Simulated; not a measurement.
## Convergence notes, G0W0 on SnS (Cmcm)

A 4-atom cell of SnS started from a crystallographic database, relaxed with r2SCAN+rVV10; one-shot G0W0 without spin-orbit coupling. Spin-unpolarised throughout; all numbers are computed.

```xyz
4
Lattice="2.0303 -5.7896 0.0000 2.0303 5.7896 0.0000 0.0000 0.0000 4.0647" Properties=species:S:1:pos:R:3 pbc="T T T"
Sn    2.0303   -4.3392    1.0162
Sn    2.0303    4.3392    3.0485
S     2.0303   -1.7651    1.0162
S     2.0303    1.7651    3.0485
```

Gaps are read over the mesh points alone. G0W0 values are finite-basis, finite-mesh values.

| start | potentials | frequency model | mesh | empty bands | screening cutoff (eV) | Kohn-Sham gap (eV) | G0W0 gap (eV) |
| --- | --- | --- | --- | --- | --- | --- | --- |
| r2SCAN | PAW | contour deformation | 4×4×4 | 216 | 100 | 0.55 | 0.80 |
| r2SCAN | PAW | contour deformation | 4×4×4 | 524 | 180 | 0.55 | 0.89 |
| r2SCAN | PAW | contour deformation | 4×4×4 | 1016 | 260 | 0.55 | 0.93 |
| HSE06 | PAW | contour deformation | 4×4×4 | 524 | 180 | 0.80 | 0.98 |
| PBE | PAW | contour deformation | 4×4×4 | 524 | 180 | 0.43 | 0.79 |
| PBE0 | PAW | contour deformation | 4×4×4 | 524 | 180 | 1.40 | 1.12 |
| r2SCAN | PAW | Godby-Needs pole | 4×4×4 | 524 | 180 | 0.55 | 0.84 |
| r2SCAN | PAW | contour deformation | 6×6×6 | 155 | 80 | 0.52 | 0.67 |
| r2SCAN | norm-conserving | contour deformation | 4×4×4 | 524 | 180 | 0.56 | 0.86 |

G0W0 moves the gap on the mesh from 0.55 eV (r2SCAN) to 0.93 eV (S to Y). Renormalisation factors Z lie between 0.72 and 0.78.

Raising bands and cutoff together moves the gap by +0.09 eV (100 to 180 eV), then +0.04 eV (180 to 260 eV); the last step is still large, so the basis limit isn't reached. Starting from HSE06 (0.80 eV against r2SCAN's 0.55 eV) gives 0.98 eV, +0.09 eV from G0W0@r2SCAN at the same screening cutoff. Starting from PBE (0.43 eV against r2SCAN's 0.55 eV) gives 0.79 eV, -0.10 eV from G0W0@r2SCAN at the same screening cutoff. Starting from PBE0 (1.40 eV against r2SCAN's 0.55 eV) gives 1.12 eV, +0.23 eV from G0W0@r2SCAN at the same screening cutoff. The Godby-Needs plasmon pole differs from contour deformation by -0.05 eV. Norm-conserving potentials (wave cutoff 1220 eV against 500 eV) shift the quasiparticle gap by -0.03 eV and the r2SCAN gap by +0.01 eV. On these meshes the dielectric constant comes out too large, which adds an error that these runs don't bound. r2SCAN runs take a wave cutoff of 500 eV.

The program warns that the k mesh is coarse for exact exchange in some of these runs, so their gaps aren't converged.

Time and hardware: 9 timed runs behind this (inputs of 4 atoms) took 48 s to 2.3 min of wall time each (median 72 s), on one NVIDIA H100 GPU, with 2 threads of AMD EPYC 7R13 (Zen 3). The hosts were shared, and the program was a development build.
